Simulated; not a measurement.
Ni3Pt:

```
CELL_PARAMETERS angstrom
3.62457 0.00000 0.00000
0.00000 3.62457 0.00000
0.00000 0.00000 3.62457
ATOMIC_POSITIONS crystal
Pt 0.00000 0.00000 0.00000
Ni 0.50000 0.50000 0.00000
Ni 0.00000 0.50000 0.50000
Ni 0.50000 0.00000 0.50000
```

The cell comes from a database or a generator and needn't be the stable form of this composition.

```yaml
Program: an electronic-structure code
Task: relaxation of cell and atoms
Functional: PBEsol
Potentials_or_basis: JTH PAW
Cutoff: "2400 eV (not typed: the program's choice for these potentials)"
k_mesh: 7 × 7 × 7
Occupations: fermi-dirac, width 0.05 eV
Spin: collinear spin, ferromagnetic start
Starting_moments: "[0.0, 1.0, 1.0, 1.0] μB"
```

At the start: volume 11.90 Å³/atom.

**Question.** How do energy, volume and symmetry change on relaxing?

**Answer.** It ends after 4 steps and the volume is 11.72 Å³/atom (-1.6 %); space group Pm-3m (No. 221, to 0.05 Å); moment 2.05 μB per cell.

The path:
```csv
step,energy change (eV),largest force (eV/Å),volume (Å³)
1,0.0000,0.0000,47.62
2,-0.0086,0.0000,46.98
3,-0.0089,0.0000,46.86
4,-0.0087,0.0000,46.86
```

Final structure:
```xyz
4
Lattice="3.6054 0.0000 0.0000 0.0000 3.6054 0.0000 0.0000 0.0000 3.6054" Properties=species:S:1:pos:R:3 pbc="T T T"
Pt    0.0000    0.0000    0.0000
Ni    1.8027    1.8027    0.0000
Ni    0.0000    1.8027    1.8027
Ni    1.8027    0.0000    1.8027
```

Caveat: the plane-wave basis is chosen anew once the cell has moved, so the energies of steps on either side of that aren't comparable.

Cost: the PBEsol cell relaxation behind this (4 atoms in its input) took 4.6 min of wall time on 2 threads of Intel Xeon at 2.5 GHz (Skylake/Cascade Lake), with a peak memory of 1.2 GiB. Launch command: `dft run input.yaml --threads 2 --pin off --max-ram 5632MiB --backend cpu --events-out ev --progress --plain --runs-dir out`. The host was shared, and the program was a development build.
